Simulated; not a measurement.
**HRh: convergence with xc grid**

Input of the first run (xc grid 1); the others differ in this setting and in those tied to it:

File input.yaml:

```yaml
crystal:
  lattice:
    - [0.0, 2.0124788818, 2.0124788818]
    - [2.0124788818, 0.0, 2.0124788818]
    - [2.0124788818, 2.0124788818, 0.0]
  atoms:
    - { symbol: Rh, position: [0.006779, -0.021126, -0.017064] }
    - { symbol: H, position: [0.488954, 0.516438, 0.500359] }
hamiltonian:
  xc: pbe
  pseudopotentials: { kind: paw, level: accurate }
  hubbard: { sites: [{ species: Rh, l: d, u_eff: 4.5 }] }
kpoints:
  mp_grid: { grid: [8, 8, 8] }
scf:
  occupations: { method: cold, width: 0.05 }
output:
  forces: true
  stress: true
  eigenvalues: true
basis:
  xc_grid: 1
```

Potentials or basis: built-in PAW earlier set.

Command:

```console
$ dft run input.yaml --threads 2 --pin off --max-ram 5632MiB --backend cpu --events-out ev --progress --plain --runs-dir out
```

The cell isn't the ideal one: atoms moved at random, drawn with an rms of 0.05 Å.

The cell comes from a database or a generator and needn't be the stable form of this composition.

Hardware: 2 threads of AMD EPYC 9R45 (Zen 5), with other jobs on the host.

```csv
xc grid,"energy less the tightest run, at zero smearing (meV/atom)",SCF cycles,CPU time (s),peak memory (GiB)
1,0.00,9,7.6,0.58
2,0.00,9,7.7,0.58
3,0.00,9,8.6,0.58
4,0.00,9,8.2,0.66
5,0.00,9,9,0.73
```

Against the tightest run, the energy stays within 1 meV/atom from 1 on. The tightest run that finished is the yardstick and may itself not be fully converged.

Caveat, for the tightest run too: U without spin polarisation on a metal has little footing; the U is typed as a test and isn't derived for this compound.
